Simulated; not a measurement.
Ta2O5:

```
Ta O
1.0
    -2.65173    2.65173    4.79352
     2.65173   -2.65173    4.79352
     2.65173    2.65173   -4.79352
Ta O
2 5
Direct
  0.80191 0.80191 0.00000
  0.19809 0.19809 0.00000
  0.50000 0.50000 0.50000
  0.00000 0.00000 0.50000
  0.00000 0.50000 0.00000
  0.50000 0.00000 0.00000
  0.00000 0.00000 0.00000
```

The cell comes from a database or a generator and needn't be the stable form of this composition.

Base run:

- Program: an electronic-structure code
- Functional: PBEsol
- Potentials or basis: built-in PAW
- Cutoff: 420 eV (not typed: the program's choice for these potentials)
- k mesh: 7 × 7 × 7
- Occupations: fermi-dirac, width 0.05 eV
- Spin: no spin polarisation

Its results: band gap on the k mesh 1.63 eV, direct; pressure -4.1 GPa; largest force 0.117 eV/Å.

Q: The run is repeated on the same cell with these changes: functional from PBEsol to r2SCAN; cutoff from 420 eV (not typed: the program's choice for these potentials) to 500 eV (not typed: the program's choice for these potentials); spin from no spin polarisation to spin-orbit coupling, no magnetisation; potential files from those of the base run to others of the same set. What comes out?

A: Band gap on the k mesh 2.03 eV, direct; pressure -4.5 GPa; largest force 0.031 eV/Å.

Several settings changed at once, so the effect can't be laid on one alone.

Caveats: the PAW data sets come from PBE, with cores solved anew for the run's functional, which leaves a small shift of forces and pressure; spin-orbit coupling is left out, which moves the levels of the heavy elements (some runs).

Wall-clock times with 7 atoms in the input: PBEsol band structure, 5.8 s on 4 threads of Arm Neoverse V2; r2SCAN band structure with spin-orbit coupling, 55 s on 4 threads of Intel Xeon 6975P-C (Granite Rapids). Launch command: `dft run input.yaml --threads 4 --pin off --max-ram 11264MiB --backend cpu --events-out ev --progress --plain --runs-dir out`. Each time covers all that its run computed. The hosts were shared, and the program was a development build.
